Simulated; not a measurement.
Computed with DFT PBE, scalar-relativistic, plane waves, PAW.

Cutoff 420 eV; k points 12×12×12 on the computed 4-atom cell (Γ-centred); Gaussian smearing, width 0.10 eV; no spin polarisation.

```yaml
crystal:
  lattice:
    - [-0.06344, 3.17890, 3.17890]
    - [3.17890, -0.06344, 3.17890]
    - [3.17890, 3.17890, -0.06344]
  atoms:
    - { symbol: Li, position: [0.21782, 0.21782, 0.21782] }
    - { symbol: Li, position: [0.78218, 0.78218, 0.78218] }
    - { symbol: Li, position: [0.50000, 0.50000, 0.50000] }
    - { symbol: Zn, position: [0.00000, 0.00000, 0.00000] }
```

Q: Is this geometry at equilibrium? Which atom feels the largest force?

A: It isn't. Atom 2 (Li) feels (-0.69, -0.69, -0.69) eV/Å, 1.192 eV/Å in size, and symmetry-related atoms feel the same size.

Q: Give all forces and the stress.

A:
```
atom Fx Fy Fz
 Li1   0.688   0.688   0.688
 Li2  -0.688  -0.688  -0.688
 Li3   0.000   0.000   0.000
 Zn4   0.000   0.000   0.000
```
Stress (GPa, compression positive):
```
1.78 1.16 1.16
1.16 1.78 1.16
1.16 1.16 1.78
```

Timing: the PBE single point behind this (4 atoms in its input) needed 11 s (wall time) on one thread (processor not recorded). The command was `dft run input.yaml --threads 1 --pin off --max-ram 1331MiB --backend cpu --events-out ev --progress --plain --runs-dir out`. The program was a development build.
